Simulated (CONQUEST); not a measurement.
Set up this calculation in CONQUEST 1.3, as the native input.

```yaml
Task: single point
Functional: PBEsol
Potentials_or_basis: PseudoDojo NC PBEsol, DZP, grid cutoff 150 Ha
k_mesh: 6 × 6 × 6
Occupations: fermi-dirac, width 0.05 eV
Spin: no spin polarisation
Solver: diagonalisation
SCF_tolerance: 1e-06
```

The system is KBiO3.

```xyz
5
Lattice="4.2842 0.0000 0.0000 0.0000 4.2842 0.0000 0.0000 0.0000 4.2842" Properties=species:S:1:pos:R:3 pbc="T T T"
Bi    2.1421    2.1421    2.1421
K     0.0000    0.0000    0.0000
O     2.1421    2.1421    0.0000
O     2.1421    0.0000    2.1421
O     0.0000    2.1421    2.1421
```

The cell comes from a database or a generator and needn't be the stable form of this composition.

One way to write it, as run:

Conquest_input

```
IO.Title KBiO3
IO.Coordinates coords.dat
IO.FractionalAtomicCoords T
IO.Iprint 2
IO.Iprint_init 1
General.NumberOfSpecies 3
General.PseudopotentialType hamann
AtomMove.TypeOfRun static
AtomMove.FullStress T
Grid.GridCutoff 150
DM.SolutionMethod diagon
Diag.MPMesh T
Diag.GammaCentred T
Diag.MPMeshX 6
Diag.MPMeshY 6
Diag.MPMeshZ 6
Diag.kT 0.00183747
minE.SCTolerance 1e-6
SC.MaxIters 100
IO.AtomChargeOutput T
IO.DumpChargeDensity T
IO.DumpESPot T
%block ChemicalSpeciesLabel
1 208.980 Bi
2 39.100 K
3 16.000 O
%endblock
```

coords.dat

```
    8.0959722220     0.0000000000     0.0000000000
    0.0000000000     8.0959722220     0.0000000000
    0.0000000000     0.0000000000     8.0959722220
5
  0.5000000000   0.5000000000   0.5000000000 1 T T T
  0.0000000000   0.0000000000   0.0000000000 2 T T T
  0.5000000000   0.5000000000   0.0000000000 3 T T T
  0.5000000000   0.0000000000   0.5000000000 3 T T T
  0.0000000000   0.5000000000   0.5000000000 3 T T T
```

Potentials or basis: PseudoDojo NC PBEsol, DZP, grid cutoff 150 Ha.

The run is started by

```sh
$ OMP_NUM_THREADS=1 Conquest
```

Results of the run:

```
Pressure               : -0.7 GPa
Band gap on the k mesh : none (metal or under the smearing width)
Mulliken charges       : Bi +1.73; K +0.57; O -0.77 e
```

Caveat: Mulliken charges move with the basis; spin-orbit coupling is left out, which moves the levels of the heavy elements; the basis of atomic orbitals isn't converged, which shifts pressures, moduli and gaps.

Wall time 8.3 min on 1 thread of AMD EPYC 7571, on a shared host, peak memory 1.3 GiB.
